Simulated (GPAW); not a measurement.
Ti3In in GPAW: the effect of target pressure

Ti3In:

```
In Ti
1.0
     4.15623    0.00000    0.00000
     0.00000    4.15623    0.00000
     0.00000    0.00000    4.15623
In Ti
1 3
Direct
  0.00000 0.00000 0.00000
  0.50000 0.50000 0.00000
  0.50000 0.00000 0.50000
  0.00000 0.50000 0.50000
```

The cell comes from a database or a generator and needn't be the stable form of this composition.

Alike in all runs:

* Program: GPAW 26.7.0
* Task: relaxation of cell and atoms
* Functional: PBEsol
* Potentials or basis: PAW data sets generated in the run's folder for this functional
* Cutoff: 600 eV
* Basis: pw
* k mesh: 6 × 6 × 6
* Occupations: fermi-dirac, width 0.05 eV
* Spin: no spin polarisation

Each run relaxes the cell or the atoms first.

Question: One run gave: relaxed volume 16.10 Å³/atom. Which target pressure did it use?
A. 2 GPa
B. 10 GPa
C. 5 GPa
D. 0 GPa
E. 20 GPa

Answer: B.

```tsv
target pressure	target pressure	relaxed volume (Å³/atom)
0 GPa	-	17.28
2 GPa	2 GPa	17.02
5 GPa	5 GPa	16.64
10 GPa	10 GPa	16.10
20 GPa	20 GPa	15.19
30 GPa	30 GPa	14.48
```

Caveats: the real-space grid changes only in steps as the cell moves; the volume moved by over 15 % at a fixed basis, so the end points are rough (some runs).

Timing: 6 timed runs behind this (PBEsol cell relaxation; inputs of 4 atoms) took 81 s to 2.2 min of wall time each (median 1.8 min), on one thread of Intel Xeon Platinum 8488C (Sapphire Rapids). The hosts were shared, so the times are rough.
